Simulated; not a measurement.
InGaTe2: computed properties

Method: DFT PBE, scalar-relativistic, plane waves, PAW.

Plane waves to 420 eV, a k mesh through Γ of 8×8×8 on the computed 8-atom cell and Gaussian smearing (0.10 eV); no spin polarisation.

The structure is relaxed at this level of theory with its symmetry kept, and needn't be the ground state of this composition.

```cif
data_structure
_symmetry_space_group_name_H-M 'P 1'
_symmetry_Int_Tables_number 1
_cell_length_a 6.9503
_cell_length_b 6.9503
_cell_length_c 6.9503
_cell_angle_alpha 103.956
_cell_angle_beta 103.956
_cell_angle_gamma 121.174
_cell_volume 250.24
loop_
_atom_site_label
_atom_site_type_symbol
_atom_site_fract_x
_atom_site_fract_y
_atom_site_fract_z
_atom_site_occupancy
In1 In 0.25000 0.25000 0.00000 1
In2 In 0.75000 0.75000 0.00000 1
Ga1 Ga 0.75000 0.25000 0.50000 1
Ga2 Ga 0.25000 0.75000 0.50000 1
Te1 Te 0.67100 0.17100 0.84200 1
Te2 Te 0.17100 0.32900 0.50000 1
Te3 Te 0.82900 0.67100 0.50000 1
Te4 Te 0.32900 0.82900 0.15800 1
```

| Property | Result |
| --- | --- |
| Space group | I4/mcm (No. 140) |
| Volume per atom | 31.28 Å³ |
| Formation energy from the elements' standard states (uncorrected) | -0.299 eV/atom |
| Kohn–Sham band gap | none (metal) |
| Density of states at the Fermi level | 0.1 states/eV per cell |
| Orbital (Löwdin) character within 0.5 eV of the Fermi level | Te 5p 45 %, In 5p 22 %, In 5s 13 %, Ga 4s 11 % |
| Bader charge by site (e) | In (2 in the cell) 0.49, Ga (2 in the cell) 0.62, Te (4 in the cell) -0.56 |

Spin-orbit coupling is left out, which matters for the bands of heavy elements.

It was relaxed from a Materials Project cell. Löwdin shares on free-atom orbitals overweight diffuse shells.

Wall times with 8 atoms in the input, where recorded: PBE cell relaxation, 85 s; PBE single point, 3.5 min. They ran on one thread of Intel Xeon 6975P-C (Granite Rapids). Launch command: `dft run input.yaml --threads 1 --pin off --max-ram 2560MiB --backend cpu --events-out ev --progress --plain --runs-dir out`. Each time covers all that its run computed. The hosts were shared, and the program was a development build.
